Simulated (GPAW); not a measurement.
TaRu:

```
CELL_PARAMETERS angstrom
3.05300 0.00000 0.00000
0.00000 3.05300 0.00000
0.00000 0.00000 3.38900
ATOMIC_POSITIONS crystal
Ta 0.50000 0.50000 0.50000
Ru 0.00000 0.00000 0.00000
```

Base run:

| Quantity | Value |
| --- | --- |
| Program | GPAW 26.7.0 |
| Functional | PBEsol |
| Potentials or basis | PAW data sets generated in the run's folder for this functional |
| Cutoff | 600 eV |
| Basis | pw |
| k mesh | 9 × 9 × 8 |
| Occupations | fermi-dirac, width 0.05 eV |
| Spin | no spin polarisation |

Its results: band gap on the k mesh none (metal or under the smearing width); pressure -5.0 GPa.

After a change of settings the same cell gave: band gap on the k mesh none (metal or under the smearing width); pressure -6.1 GPa. Which change was it?
A. functional from PBEsol to AM05
B. functional from PBEsol to r2SCAN; potentials or basis from PAW data sets generated in the run's folder for this functional to GPAW PAW data sets (gpaw-data 1.2.1)
C. functional from PBEsol to SCAN; potentials or basis from PAW data sets generated in the run's folder for this functional to GPAW PAW data sets (gpaw-data 1.2.1)
D. functional from PBEsol to LDA; potentials or basis from PAW data sets generated in the run's folder for this functional to the program's PAW data sets (release 1.2.1) made for this functional

A.

Runs at the PBE level aren't shown here.

Cost: 8 timed runs behind this (inputs of 2 atoms) took 20 to 69 s of wall time each (median 24 s), on one thread of Intel Xeon 6975P-C (Granite Rapids). Of these: PBEsol single point, 24 s; LDA single point, 25 s; AM05 single point, 26 s; r2SCAN single point, 61 s; SCAN single point, 69 s. Each time covers all that its run computed. The hosts were shared, so the times are rough.
